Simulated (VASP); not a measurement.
Runs of VASP 6.6.1 on ZrGeSb. Symmetry: P4/nmm, No. 129, tetragonal system. The conventional cell has a = 3.822 Å, b = 3.822 Å, c = 8.715 Å, α = 90.00°, β = 90.00°, γ = 90.00°. Around Sb (site symmetry 4mm) lie 5 Zr at 2.96 to 3.16 Å and 4 Sb at 3.33 Å. Zr (site symmetry 4mm) has 4 Ge at 2.89 Å and 5 Sb at 2.96 to 3.16 Å as nearest neighbours. Around Ge (site symmetry -4m2) lie 4 Ge at 2.70 Å and 4 Zr at 2.89 Å. The cell comes from a database or a generator and needn't be the stable form of this composition.

```csv
task,level,potentials or basis,spin,cell,k mesh,cutoff (eV),smearing,gap on the mesh (eV),pressure (GPa),largest force (eV/Å)
single point,PBEsol,"VASP PAW PBE potentials, release 64 (Sb_d_GW, Zr_sv_GW, Ge_d_GW)",off,as given,7 × 7 × 3,550,gaussian 0.05 eV,none,-3.5,0.06
single point,RPBE+D3,"VASP PAW PBE potentials, release 64 (Sb, Zr_sv, Ge_d)",off,as given,7 × 7 × 3,520,fermi-dirac 0.05 eV,none,(b),(c)
single point,SCAN+D4,"VASP PAW PBE potentials, release 64 (Sb, Zr_sv, Ge_d)","SOC, no magnetisation",as given,5 × 5 × 3,520,tetrahedron,-,(a),0.14
relaxation of cell and atoms,PW91,"VASP PAW PBE potentials, release 54 (Sb, Zr_sv, Ge)","SOC, no magnetisation",relaxed,5 × 5 × 3,580,tetrahedron,-,0.0,0.01
density of states,TPSS,"VASP PAW PBE potentials, release 64 (Sb, Zr_sv, Ge_d)",off,as given,7 × 7 × 3,520,tetrahedron,none,-1.7,0.05
```

Task: Fill in the values left out.

Result: (a) -2.6; (b) -0.8; (c) 0.08.

Caveats: the PAW data sets were made with another functional, which shifts forces and pressure a little; pairwise dispersion overbinds metals, which lowers pressure and volume (some runs); tetrahedron occupations give inexact forces and stress in metals (some runs).

A k mesh can miss the band edges, and rows without SOC leave out spin-orbit coupling on Ge, Sb, Zr.

A gap of «none» marks a metal or a gap under the smearing width.

The runs don't all hold the same shells in valence.

Time and hardware: 5 timed runs behind this (inputs of 6 atoms) needed 2.1 to 21 min of wall time each (median 5.2 min), on one MPI rank of AMD EPYC 9R45 (Zen 5). Of these: PBEsol single point, 2.1 min; RPBE+D3 single point, 4.5 min; PW91 cell relaxation with spin-orbit coupling, 15 min; SCAN+D4 single point with spin-orbit coupling, 21 min. Launch command of the longest: `mpirun -np 1 vasp_ncl > vasp.out`. The times give a sense of scale, and aren't a controlled comparison. The hosts were shared with other jobs, which can slow a run.
